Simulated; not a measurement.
Here is a calculation.

File input.yaml:

```yaml
crystal:
  lattice:
    - [2.328933252, -1.637125, 0.0]
    - [2.328933252, 1.637125, 0.0]
    - [-0.0144865691, 0.0, 4.2370870204]
  atoms:
    - { symbol: Ru, position: [0.507479, 0.511138, 0.507813] }
    - { symbol: Nb, position: [0.00556, -0.006145, 0.011022] }
hamiltonian:
  xc: pbesol
  pseudopotentials: { kind: paw }
kpoints:
  mp_grid: { grid: [10, 10, 6] }
scf:
  occupations: { method: fermi_dirac, width: 0.05 }
output:
  forces: true
  stress: true
  eigenvalues: true
```

Potentials or basis: built-in PAW.

Launch:

```bash
$ dft run input.yaml --threads 2 --pin off --max-ram 5632MiB --backend cpu --events-out ev --progress --plain --runs-dir out
```

(1) What does it give for the largest force?

(2) Estimate the pressure.

(3) What does it give for the band gap on the k mesh?

Results:

(1) 0.189 eV/Å.

(2) -10.1 GPa.

(3) none (metal or under the smearing width).

Caveat: the PAW data sets come from PBE, with cores solved anew for the run's functional, which leaves a small shift of forces and pressure.
